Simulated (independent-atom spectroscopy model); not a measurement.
**MgSc₂S₄: X-ray fluorescence**

Material: MgSc₂S₄, density 2.684 g/cm³ (from a cell in the Crystallography Open Database). Simulated primary fluorescence of a thick homogeneous sample (Sherman equation, xraylib cascade cross sections); no secondary enhancement or detector response. Only a fixed set of main lines is modelled (Kα, Kβ; from Sc Lℓ, Lη, Lα, Lβ1-4,6,15, Lγ1-3; from Gd Mα and Mβ, which are rough), and Siegbahn partners within 80 eV are merged at their weighted mean. Lines under 1 keV or 0.3 % are left out.

Input settings:

```yaml
task: "xrf"
elements: ["Mg", "Sc", "S"]
counts: [1, 2, 4]
density: 2.684   # g/cm^3
photon_energy: 30.0   # keV
incidence_angle: 45   # deg
take_off_angle: 45   # deg
```

Conditions: 30 keV photons, incidence 45°, take-off 45° from the surface.

| energy (keV) | assignment | relative intensity | depth (μm) |
| --- | --- | --- | --- |
| 2.307 | S Kα1,2 | 22.4 | 5.3 |
| 2.464 | S Kβ1,3 | 1.6 | 6.4 |
| 4.089 | Sc Kα1,2 | 100.0 | 6.7 |
| 4.460 | Sc Kβ1,3 | 16.2 | 8.4 |

The depth is the 1/e sampling depth of each line in this geometry.

**Question.** How do the shares of the listed intensity compare with the atomic fractions?

**Answer.** Sc: 82.9 % of the intensity, 28.6 % of the atoms; S: 17.1 % of the intensity, 57.1 % of the atoms. Excitation, fluorescence yield and absorption in the matrix differ from line to line. No peak is listed for Mg (not excited, outside the range or under the cut).
